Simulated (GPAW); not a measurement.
# AgI in GPAW: convergence with basis set

Input of the first run (basis set lcao:sz(dzp)); the others differ in this setting and in those tied to it:

run.py

```python
from ase.dft.bandgap import bandgap
from ase.io import read, write
from gpaw import GPAW

atoms = read('POSCAR')

calc = GPAW(mode='lcao',
            h=0.16,
            basis='sz(dzp)',
            xc='LDA',
            kpts={'size': (8, 8, 8), 'gamma': True},
            occupations={'name': 'fermi-dirac', 'width': 0.05},
            convergence={'density': 1e-05, 'energy': 1e-05},
            maxiter=100,
            txt='gpaw.txt')
atoms.calc = calc
energy = atoms.get_potential_energy()
forces = atoms.get_forces()
calc.write('gs.gpw')
write('result.traj', atoms)
print(f'Energy: {energy:.6f} eV')
print('Forces (eV/A):')
print(forces.round(4))
print('Fermi level:', round(calc.get_fermi_level(), 4), 'eV')
print(f'Gap: {bandgap(calc)[0]:.4f} eV, direct: {bandgap(calc, direct=True)[0]:.4f} eV')
```

Contents of POSCAR:

```
AgI
1.0
    0.0000000000      3.0845000000      3.0845000000
    3.0845000000      0.0000000000      3.0845000000
    3.0845000000      3.0845000000      0.0000000000
I Ag
1 1
Direct
    0.5000000000      0.5000000000      0.5000000000
    0.0000000000      0.0000000000      0.0000000000
```

Potentials or basis: the program's PAW data sets (release 1.2.1) made for this functional, lcao:sz(dzp).

The run is started by

```console
$ OMP_NUM_THREADS=1 python run.py
```


Hardware: 1 thread of Arm Neoverse V2 (shared host).

| basis set | energy less the tightest run, at zero smearing (meV/atom) | gap on the mesh (eV) | SCF cycles | CPU time (s) | peak memory (GiB) |
| --- | --- | --- | --- | --- | --- |
| lcao:sz(dzp) | 706.32 | 0.416 | 8 | 69 | 0.22 |
| lcao:szp(dzp) | 513.44 | 0.572 | 8 | 120 | 0.23 |
| lcao:dz(dzp) | 435.89 | 0.678 | 9 | 110 | 0.23 |
| lcao:dzp | 306.47 | 0.615 | 9 | 170 | 0.26 |
| fd | -13.39 | 0.509 | 9 | 65 | 0.41 |
| pw | 0.00 | 0.509 | 9 | 18 | 0.17 |

Against the tightest run, the gap on the mesh stays within 0.01 eV from fd on. Not settled before the last step: the energy (to 1 meV/atom). The tightest run that finished is the yardstick and may itself not be fully converged.

Caveat, for the tightest run too: spin-orbit coupling is left out, which moves the levels of the heavy elements.
